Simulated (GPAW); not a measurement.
The system is AlRu.

```xyz
2
Lattice="2.9916 0.0000 0.0000 0.0000 2.9916 0.0000 0.0000 0.0000 2.9916" Properties=species:S:1:pos:R:3 pbc="T T T"
Ru    1.4958    1.4958    1.4958
Al    0.0000    0.0000    0.0000
```

```yaml
Program: GPAW 26.7.0
Task: relaxation of cell and atoms
Functional: PBEsol
Dispersion: D3(BJ)
Potentials_or_basis: PAW data sets generated in the run's folder for this functional
Cutoff: 600 eV
Basis: pw
k_mesh: 9 × 9 × 9
Occupations: fermi-dirac, width 0.05 eV
Spin: no spin polarisation
```

At the start: pressure -8.4 GPa; volume 13.39 Å³/atom.

Problem. Where does the relaxation end?

Solution. Over 4 steps the energy falls by 13.8 meV/atom and the volume is 12.87 Å³/atom (-3.9 %); space group Pm-3m (No. 221, to 0.05 Å).

The path:
| step | energy change (eV) | largest force (eV/Å) | pressure (GPa) | volume (Å³) |
| --- | --- | --- | --- | --- |
| 1 | 0.0000 | 0.0000 | -8.43 | 26.77 |
| 2 | -0.0171 | 0.0000 | -5.37 | 26.37 |
| 3 | -0.0275 | 0.0000 | 0.28 | 25.71 |
| 4 | -0.0275 | 0.0000 | -0.01 | 25.74 |

Final structure:
```yaml
crystal:
  lattice:
    - [2.95267, 0.00000, 0.00000]
    - [0.00000, 2.95267, 0.00000]
    - [0.00000, 0.00000, 2.95267]
  atoms:
    - { symbol: Ru, position: [0.50000, 0.50000, 0.50000] }
    - { symbol: Al, position: [0.00000, 0.00000, 0.00000] }
```

Caveat: the real-space grid changes only in steps as the cell moves; pairwise dispersion overbinds metals, which lowers pressure and volume.

Time and hardware: the PBEsol+D3(BJ) cell relaxation behind this (2 atoms in its input) took 36 s on one thread of Intel Xeon Platinum 8488C (Sapphire Rapids). The host was shared with other jobs.
